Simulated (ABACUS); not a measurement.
# Ni3Pt (Pm-3m) in ABACUS: equation of state, part 2 of 2

ABACUS 3.10.1. The steps go on from the part before.

**6. Equation of state, PBEsol, collinear spin, ferromagnetic start, 12.14 Å³/atom (volume scaled by 1.02)**

The input, INPUT:

```
INPUT_PARAMETERS
suffix              Ni3Pt
calculation         scf
basis_type          pw
pseudo_dir          ./
symmetry            1
dft_functional      pbesol
ecutwfc             98
pseudo_rcut         7
nspin               2
nbands              46
ks_solver           dav
smearing_method     fd
smearing_sigma      0.00367493
scf_thr             1e-08
scf_nmax            100
mixing_type         broyden
mixing_beta         0.4
cal_force           1
cal_stress          1
kpar                4
```

The input, STRU:

```
ATOMIC_SPECIES
Pt 195.0840 Pt.upf
Ni 58.6934 Ni.upf

LATTICE_CONSTANT
1.8897261246

LATTICE_VECTORS
3.6485712431 0.0000000000 0.0000000000
0.0000000000 3.6485712431 0.0000000000
0.0000000000 0.0000000000 3.6485712431

ATOMIC_POSITIONS
Direct

Pt
0.0
1
0.0000000000 0.0000000000 0.0000000000 1 1 1 mag 0

Ni
0.0
3
0.5000000000 0.5000000000 0.0000000000 1 1 1 mag 1
0.0000000000 0.5000000000 0.5000000000 1 1 1 mag 1
0.5000000000 0.0000000000 0.5000000000 1 1 1 mag 1
```

The input, KPT:

```
K_POINTS
0
Gamma
7 7 7 0 0 0
```

Potentials or basis: PseudoDojo NC SR 0.4.1 PBEsol standard, plane waves.

On the command line:

```sh
OMP_NUM_THREADS=1 mpirun -np 4 abacus > log
```

running log:

```text
ABACUS v3.10.1

               Atomic-orbital Based Ab-initio Computation at UStc

 ------------------------------------------------------------------------------------

 READING GENERAL INFORMATION
                           global_out_dir = OUT.Ni3Pt/
                           global_in_card = INPUT
                               pseudo_dir = ./
                              orbital_dir =
                                    DSIZE = 4
                                    GSIZE = 1

 READING UNITCELL INFORMATION
                                    ntype = 2
                  lattice constant (Bohr) = 1.88973
              lattice constant (Angstrom) = 1

 READING ATOM TYPE 1
                               atom label = Pt
                      L=0, number of zeta = 1
                      L=1, number of zeta = 1
                      L=2, number of zeta = 1
             number of atom for this type = 1
               magnetization of element 1 = 0

 READING ATOM TYPE 2
                               atom label = Ni
                      L=0, number of zeta = 1
                      L=1, number of zeta = 1
                      L=2, number of zeta = 1
             number of atom for this type = 3
               magnetization of element 2 = 1

                        TOTAL ATOM NUMBER = 4
DIRECT COORDINATES
    atom                   x                   y                   z     mag                  vx                  vy                  vz
taud_Pt1            0.0000000000        0.0000000000        0.0000000000  0.0000        0.0000000000        0.0000000000        0.0000000000
[... 503 lines left out ...]
 charge density convergence is achieved
 final etot is -17238.9291 eV
 EFERMI = 19.558831412 eV

 STATE ENERGY(eV) AND OCCUPATIONS    NSPIN == 2
SPIN UP :
 1/5 kpoint (Cartesian) = 0.0000 0.0000 0.0000 (5449 pws)
       1       -83.6853     0.00291545
       2       -83.6647     0.00291545
       3       -83.6647     0.00291545
       4       -79.2073     0.00291545
       5       -44.2722     0.00291545
       6       -44.2722     0.00291545
[... 230 lines left out ...]
      45        31.9285        0.00000
      46        31.9964        0.00000

SPIN DOWN :
 1/5 kpoint (Cartesian) = 0.0000 0.0000 0.0000 (5449 pws)
       1       -82.9683     0.00291545
       2       -82.9472     0.00291545
       3       -82.9472     0.00291545
       4       -79.0216     0.00291545
       5       -43.5055     0.00291545
       6       -43.5055     0.00291545
[... 38 lines left out ...]
      45        31.8609        0.00000
      46        31.8609        0.00000

[... levels at 4 further k points ...]

------------------------------------------------------------------------------------------
 TOTAL-FORCE (eV/Angstrom)
------------------------------------------------------------------------------------------
                       Pt1         0.0000000000         0.0000000000         0.0000000000
                       Ni1         0.0000000000         0.0000000000         0.0000000000
                       Ni2         0.0000000000         0.0000000000         0.0000000000
                       Ni3         0.0000000000         0.0000000000         0.0000000000
------------------------------------------------------------------------------------------

----------------------------------------------------------------
 TOTAL-STRESS (KBAR)
----------------------------------------------------------------
       -90.8264991202        -0.0000000000         0.0000000000
        -0.0000000000       -90.8264991202         0.0000000000
         0.0000000000         0.0000000000       -90.8264991202
----------------------------------------------------------------
 TOTAL-PRESSURE: -90.826499 KBAR

 --------------------------------------------
 !FINAL_ETOT_IS -17238.9290996827912750 eV
 --------------------------------------------
```

stdout:

```text
ABACUS v3.10.1

               Atomic-orbital Based Ab-initio Computation at UStc

%%%%%%%%%%%%%%%%%%%%%%%%%%%%%%%%%%%%%%%%%%%%%%%%%%%%%%%%%%%%%%%%%%%%%%%%%%%%%%%%%%%%%%%%%%%%%%%%%%%%%%%%%
 Warning: the number of valence electrons in pseudopotential > 10 for Pt: [Xe] 4f14 5d9 6s1
[... 43 lines left out ...]
 TOTAL-STRESS (KBAR)
----------------------------------------------------------------
       -90.8264991202        -0.0000000000         0.0000000000
        -0.0000000000       -90.8264991202         0.0000000000
         0.0000000000         0.0000000000       -90.8264991202
----------------------------------------------------------------
 TOTAL-PRESSURE: -90.826499 KBAR
```

What came out:

```
Free energy            : -17238.9291 eV
Pressure               : -9.1 GPa
Band gap on the k mesh : none (metal or under the smearing width)
Net moment             : 2.19 μB per cell
Absolute moment        : 2.48 μB per cell
```

**7. Equation of state, PBEsol, collinear spin, ferromagnetic start, 12.38 Å³/atom (volume scaled by 1.04)**

The moment here breaks from that of the other volumes: this run ended in another magnetic state.

INPUT is that of step 6.

STRU: that of step 6 with these lines changed.

```diff
@@ -8,5 +8,5 @@
 LATTICE_VECTORS
-3.6485712431 0.0000000000 0.0000000000
-0.0000000000 3.6485712431 0.0000000000
-0.0000000000 0.0000000000 3.6485712431
+3.6722639281 0.0000000000 0.0000000000
+0.0000000000 3.6722639281 0.0000000000
+0.0000000000 0.0000000000 3.6722639281
```

KPT is that of step 6.

On the command line:

```sh
OMP_NUM_THREADS=1 mpirun -np 4 abacus > log
```

Results (log left out):

- Free energy: -17238.7451 eV
- Pressure: -14.3 GPa
- Band gap on the k mesh: none (metal or under the smearing width)
- Net moment: 0.00 μB per cell
- Absolute moment: 0.00 μB per cell

**8. Equation of state, PBEsol, collinear spin, ferromagnetic start, 12.62 Å³/atom (volume scaled by 1.06)**

The moment here breaks from that of the other volumes: this run ended in another magnetic state.

INPUT is that of step 7.

STRU: that of step 7 with these lines changed.

```diff
@@ -8,5 +8,5 @@
 LATTICE_VECTORS
-3.6722639281 0.0000000000 0.0000000000
-0.0000000000 3.6722639281 0.0000000000
-0.0000000000 0.0000000000 3.6722639281
+3.6956547748 0.0000000000 0.0000000000
+0.0000000000 3.6956547748 0.0000000000
+0.0000000000 0.0000000000 3.6956547748
```

KPT is that of step 7.

On the command line:

```sh
OMP_NUM_THREADS=1 mpirun -np 4 abacus > log
```

It converged, with:

```
Free energy            : -17238.6507 eV
Pressure               : -17.4 GPa
Band gap on the k mesh : none (metal or under the smearing width)
Net moment             : 0.00 μB per cell
Absolute moment        : 0.00 μB per cell
```

**9. Equation of state, PBEsol, collinear spin, ferromagnetic start**

Potentials or basis: PseudoDojo NC SR 0.4.1 PBEsol standard, plane waves.

No new run: the results of the series are fitted here.

What came out:

- Equilibrium volume: 11.62 Å³/atom (rough: see the caveat)
- Bulk modulus: 343 GPa (rough)

Energy against volume, from the lowest point:
```
volume (Å³/atom)  energy (meV/atom)
          11.190              13.98
          11.428               2.91
          11.666               0.00
          11.904               4.29
          12.143              14.89
          12.381              60.89
          12.619              84.49
```

Caveat: the fit is doubtful: noisy points or a state that changes with volume. The run has no spin-orbit coupling, so splittings on Pt are missing.
